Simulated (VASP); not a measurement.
Runs of VASP 6.6.1 on LuSb. Symmetry: Fm-3m, No. 225, cubic system. The conventional cell has a = 6.001 Å, b = 6.001 Å, c = 6.001 Å, α = 90.00°, β = 90.00°, γ = 90.00°. Lu (site symmetry m-3m) is surrounded by 6 Sb at 3.00 Å. Sb (site symmetry m-3m) has 6 Lu at 3.00 Å as nearest neighbours. The cell is a database's computed one.

```tsv
task	level	spin	cell	k mesh	cutoff (eV)	k mesh for the DOS	occupations for the DOS	pressure (GPa)
band structure	PBE	off	Fm-3m, 27.02 Å³/atom	10 × 10 × 10	520	-	-	(a)
relaxation of cell and atoms	PBEsol	off	relaxed	10 × 10 × 10	600	-	-	0.0
band structure	LDA	off	Fm-3m, 27.02 Å³/atom	10 × 10 × 10	520	-	-	-2.0
band structure	PBE	SOC, no magnetisation	Fm-3m, 27.02 Å³/atom	6 × 6 × 6	520	-	-	2.9
band structure	r2SCAN	off	Fm-3m, 27.02 Å³/atom	10 × 10 × 10	520	-	-	2.9
```

Alike in all rows: potentials or basis VASP PAW PBE potentials, release 64 (Lu, Sb); smearing methfessel-paxton 0.1 eV.

Problem. Estimate the missing entries.

Solution. (a) 3.1.

Caveats: the PAW data sets were made with another functional, which shifts forces and pressure a little (some runs).

Timing: 5 timed runs behind this (inputs of 2 atoms) took 61 s to 8.9 min of wall time each (median 89 s), on one MPI rank of Intel Xeon 6975P-C (Granite Rapids). Of these: PBEsol cell relaxation, 61 s; PBE band structure with spin-orbit coupling, 8.9 min. Each time covers all that its run computed. The hosts were shared with other jobs, which can slow a run.
